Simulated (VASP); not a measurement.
# MgSe in VASP: one cell, several levels of theory

Aim: gap, levels, forces and stress of MgSe (database structure), under +1.9 % strain along x alone at fixed geometry. Runs: PBE, r2SCAN. The results are then set beside those of the unnamed code for the same cell.

Program: VASP 6.6.1. PAW datasets, plane waves. (Simulation; spin polarisation is off.)

## 1. The system as given

The cell comes from an earlier relaxation with r2SCAN in another program, then strained, with the atoms relaxed again.

The symmetry is I-4m2 (No. 119, tetragonal); conventional cell a = 4.205 Å, c = 6.058 Å, 26.78 Å³ an atom. Near Mg stand 4 Se at 2.59 Å; near Se stand 4 Mg at 2.59 Å.

Coordinates:

```xyz
2
Lattice="0.0000 2.9735 2.9735 3.0291 0.0000 2.9735 3.0291 2.9735 0.0000" Properties=species:S:1:pos:R:3 pbc="T T T"
Mg    0.0000    0.0000    0.0000
Se    1.5146    1.4868    1.4868
```

## 2. PBE

The input, INCAR:

```
ENCUT = 520.000000
SIGMA = 0.020000
EDIFF = 1.00e-07
GGA = PE
PREC = Accurate
IBRION = -1
ISIF = 2
ISMEAR = -1
NBANDS = 11
NELM = 120
NSW = 0
LASPH = .TRUE.
LCHARG = .FALSE.
LWAVE = .FALSE.
LREAL = .FALSE.
```

The input, KPOINTS:

```
KPOINTS created by Atomic Simulation Environment
0
Gamma
8 8 8
0 0 0
```

The input, KPOINTS_OPT:

```
special points
6
Reciprocal
0.0000000000 0.0000000000 0.0000000000 1
-0.5000000000 -0.5000000000 0.0000000000 1
-0.3750000000 -0.3750000000 0.2500000000 1
-0.3750000000 0.0000000000 0.3750000000 1
0.0000000000 0.0000000000 0.5000000000 1
-0.5000000000 -0.2500000000 0.2500000000 1
```

The input, POSCAR:

```
Mg Se
 1.0000000000000000
     0.0000000000000000    2.9735406499999999    2.9735406499999999
     3.0291458600999999    0.0000000000000000    2.9735406499999999
     3.0291458600999999    2.9735406499999999    0.0000000000000000
 Mg  Se
   1   1
Cartesian
  0.0000000000000000  0.0000000000000000  0.0000000000000000
  1.5145729300499999  1.4867703249999999  1.4867703249999999
```

The run uses the recommended PBE PAW datasets (8 valence electrons a neutral cell).

Command:

```console
$ mpirun -np 1 vasp_std
```

Printed to the terminal (iteration lines stand in OSZICAR):

```text
POSCAR found type information on POSCAR MgSe
 POSCAR found :  2 types and       2 ions
 LDA part: xc-table for (Slater+PW92), standard interpolation
 POSCAR, INCAR and KPOINTS ok, starting setup
 FFT: planning ... GRIDC
 FFT: planning ... GRID_SOFT
 FFT: planning ... GRID
 WAVECAR not read
 entering main loop
 Start KPOINTS_OPT (optional k-point list driver)
k-point batch [1-6\6]
```

OSZICAR:

```text
N       E                     dE             d eps       ncg     rms          rms(c)
DAV:   1     0.247693860998E+02    0.24769E+02   -0.31405E+03  1314   0.560E+02
DAV:   2    -0.601047663170E+01   -0.30780E+02   -0.29428E+02  1551   0.915E+01
DAV:   3    -0.786268966037E+01   -0.18522E+01   -0.18500E+01  1590   0.252E+01
DAV:   4    -0.787561816319E+01   -0.12929E-01   -0.12928E-01  1522   0.253E+00
DAV:   5    -0.787573173758E+01   -0.11357E-03   -0.11357E-03  1623   0.235E-01    0.297E+00
DAV:   6    -0.754775235140E+01    0.32798E+00   -0.69865E-01  1394   0.293E+00    0.179E+00
DAV:   7    -0.751357307571E+01    0.34179E-01   -0.25663E-01  1520   0.192E+00    0.101E+00
DAV:   8    -0.751914926724E+01   -0.55762E-02   -0.14895E-02  1457   0.633E-01    0.370E-01
DAV:   9    -0.751888059280E+01    0.26867E-03   -0.55885E-04  1511   0.112E-01    0.197E-01
DAV:  10    -0.751899486243E+01   -0.11427E-03   -0.57608E-04  1445   0.999E-02    0.275E-02
DAV:  11    -0.751900681860E+01   -0.11956E-04   -0.63985E-05  1529   0.314E-02    0.292E-02
DAV:  12    -0.751900849436E+01   -0.16758E-05   -0.83102E-06  1547   0.122E-02    0.266E-03
DAV:  13    -0.751900854927E+01   -0.54912E-07   -0.14665E-07  1546   0.200E-03
   1 F= -.75190085E+01 E0= -.75190085E+01  d E =-.317301E-11
       N       E                     dE             ncg
DAV:   1     0.631204847785E+03   -0.14078E+04      132
DAV:   2     0.462791604654E+03   -0.16841E+03      172
DAV:   3     0.452732693727E+03   -0.10059E+02      168
DAV:   4     0.452654287624E+03   -0.78406E-01      158
DAV:   5     0.452653723522E+03   -0.56410E-03      165
DAV:   6     0.452653714145E+03   -0.93773E-05      169
DAV:   7     0.452653713961E+03   -0.18345E-06      162
DAV:   8     0.452653713958E+03   -0.32251E-08      129
```

The lines after F= are the extra pass for the points of KPOINTS_OPT, at fixed density; their E is not a total energy.

From OUTCAR:

```text
k-points           NKPTS =     59   k-points in BZ     NKDIM =     59   number of bands    NBANDS=     11

   NELECT =       8.0000    total number of electrons

   dimension x,y,z NGX =    32 NGY =   32 NGZ =   32
   dimension x,y,z NGXF=    64 NGYF=   64 NGZF=   64

  energy-cutoff  :      520.00
  volume of cell :       53.57
      direct lattice vectors                 reciprocal lattice vectors
     0.000000000  2.973540650  2.973540650    -0.165063032  0.168149711  0.168149711
     3.029145860  0.000000000  2.973540650     0.165063032 -0.168149711  0.168149711
     3.029145860  2.973540650  0.000000000     0.165063032  0.168149711 -0.168149711

 k-points in reciprocal lattice and weights: KPOINTS created by Atomic Simulation Env
   0.00000000  0.00000000  0.00000000       0.002
   0.12500000  0.00000000  0.00000000       0.016
   0.25000000  0.00000000  0.00000000       0.016
   0.37500000  0.00000000  0.00000000       0.016
   0.50000000  0.00000000  0.00000000       0.008
   0.12500000  0.12500000  0.00000000       0.008
   0.25000000  0.12500000  0.00000000       0.031
   0.37500000  0.12500000  0.00000000       0.031
[... 51 more k-points ...]

 E-fermi :   1.0051

 k-point     1 :       0.0000    0.0000    0.0000
  band No.  band energies     occupation
      1     -10.9816      2.00000
      2       0.5271      2.00000
      3       0.5793      2.00000
      4       0.5793      2.00000
      5       3.1197      0.00000
      6       7.6241      0.00000
      7       7.6321      0.00000
      8       7.6321      0.00000
      9      10.6436      0.00000
     10      10.9558      0.00000
     11      12.1008      0.00000

 k-point     2 :       0.1250    0.0000    0.0000
  band No.  band energies     occupation
      1     -10.9117      2.00000
      2      -0.1987      2.00000
      3       0.4809      2.00000
      4       0.5252      2.00000
      5       3.8525      0.00000
      6       7.4543      0.00000
      7       7.7928      0.00000
      8       7.8098      0.00000
      9      10.1523      0.00000
     10      10.3893      0.00000
     11      12.1724      0.00000

 k-point     3 :       0.2500    0.0000    0.0000
  band No.  band energies     occupation
      1     -10.7328      2.00000
      2      -1.3730      2.00000
      3       0.3371      2.00000
      4       0.4037      2.00000
      5       4.6559      0.00000
      6       7.6287      0.00000
      7       7.8563      0.00000
      8       7.9429      0.00000
      9      10.2129      0.00000
     10      10.2782      0.00000
     11      11.3824      0.00000

 k-point     4 :       0.3750    0.0000    0.0000
  band No.  band energies     occupation
      1     -10.5366      2.00000
      2      -2.2513      2.00000
      3       0.2069      2.00000
      4       0.2932      2.00000
      5       4.7632      0.00000
      6       7.5376      0.00000
      7       7.6912      0.00000
      8       8.4019      0.00000
      9      11.3056      0.00000
     10      11.4274      0.00000
     11      11.5401      0.00000

 k-point     5 :       0.5000    0.0000    0.0000
  band No.  band energies     occupation
      1     -10.4492      2.00000
      2      -2.5758      2.00000
      3       0.1562      2.00000
      4       0.2501      2.00000
      5       4.7195      0.00000
      6       7.3932      0.00000
      7       7.5480      0.00000
      8       8.6704      0.00000
      9      11.9966      0.00000
     10      13.1767      0.00000
     11      13.3395      0.00000

 k-point     6 :       0.1250    0.1250    0.0000
  band No.  band energies     occupation
      1     -10.8873      2.00000
      2      -0.1994      2.00000
      3       0.3357      2.00000
      4       0.3753      2.00000
      5       4.1247      0.00000
      6       7.0398      0.00000
      7       8.0240      0.00000
      8       8.0989      0.00000
      9       9.3707      0.00000
     10      10.9665      0.00000
     11      13.0798      0.00000

 k-point     7 :       0.2500    0.1250    0.0000
  band No.  band energies     occupation
      1     -10.7437      2.00000
      2      -1.0862      2.00000
      3       0.1671      2.00000
      4       0.2307      2.00000
      5       4.9400      0.00000
      6       6.7947      0.00000
      7       7.9921      0.00000
      8       8.3771      0.00000
      9       9.3084      0.00000
     10      11.0858      0.00000
     11      12.5897      0.00000

 k-point     8 :       0.3750    0.1250    0.0000
  band No.  band energies     occupation
      1     -10.5509      2.00000
      2      -1.9673      2.00000
      3       0.0018      2.00000
      4       0.0686      2.00000
      5       5.2398      0.00000
      6       7.0417      0.00000
      7       7.8705      0.00000
      8       8.1871      0.00000
      9      10.4741      0.00000
     10      12.0476      0.00000
     11      12.2580      0.00000

 k-point     9 :       0.5000    0.1250    0.0000
  band No.  band energies     occupation
      1     -10.4245      2.00000
      2      -2.4333      2.00000
      3      -0.1873      2.00000
      4       0.0576      2.00000
      5       5.2443      0.00000
      6       6.8583      0.00000
      7       7.8713      0.00000
      8       8.8575      0.00000
      9      11.2927      0.00000
     10      12.8747      0.00000
     11      13.1525      0.00000

 k-point    10 :      -0.3750    0.1250    0.0000
  band No.  band energies     occupation
      1     -10.4551      2.00000
      2      -2.3262      2.00000
      3      -0.2619      2.00000
      4       0.1704      2.00000
      5       5.3189      0.00000
      6       6.9413      0.00000
      7       7.8010      0.00000
      8       8.7508      0.00000
      9      11.0979      0.00000
     10      12.0059      0.00000
     11      12.9685      0.00000

 k-point    11 :      -0.2500    0.1250    0.0000
  band No.  band energies     occupation
      1     -10.6195      2.00000
      2      -1.6989      2.00000
      3      -0.1556      2.00000
      4       0.3462      2.00000
      5       5.3048      0.00000
      6       7.2436      0.00000
      7       7.8283      0.00000
      8       8.0062      0.00000
      9       9.6419      0.00000
     10      11.6162      0.00000
     11      12.5420      0.00000

[... the tables of k-points 12 to 59 left out ...]

  Total       -0.0131407      0.1077489      0.1077489      0.0000000      0.0000000      0.0000000
  in kB       -0.3930353      3.2227416      3.2227416      0.0000000      0.0000000      0.0000000
  external PRESSURE =       2.0174826 kB  Pullay stress =       0.0000000 kB

 POSITION                                       TOTAL-FORCE (eV/Angst)
 -----------------------------------------------------------------------------------
      0.00000      0.00000      0.00000        -0.000000      0.000000      0.000000
      1.51457      1.48677      1.48677         0.000000     -0.000000     -0.000000
 -----------------------------------------------------------------------------------
    total drift:                               -0.000000     -0.000000     -0.000000

  FREE ENERGIE OF THE ION-ELECTRON SYSTEM (eV)
  ---------------------------------------------------
  free  energy   TOTEN  =        -7.5190085493 eV

  energy  without entropy=       -7.5190085493  energy(sigma->0) =       -7.51900855
```

Hardware: 1 MPI rank of Intel Xeon Platinum 8488C, shared host.

The levels at the points of KPOINTS_OPT are read from vasprun.xml.

Band energies at the special points (eV, zero at the top of v, the last band that the electrons fill by count):

```
point    v−1      v     c   c+1
    Γ   0.00   0.00  2.54  7.04
    X  -1.13  -1.12  3.43  4.80
    U  -1.90  -0.91  4.26  6.25
    K  -1.90  -0.91  4.26  6.25
    L  -0.42  -0.33  4.14  6.81
    W  -1.84  -1.38  5.10  6.93
```

The PBE gap is 2.54 eV, direct at Γ. The pressure is 0.20 GPa; the forces vanish within 0.01 eV/Å.

(Continued in part 2 of 2.)

Wall-clock times with 2 atoms in the input: PBE single point, 33 s; r2SCAN single point, 80 s. They ran on one MPI rank of Intel Xeon Platinum 8488C. Each time covers all that its run computed. The machines were shared with other jobs, which can slow a run.
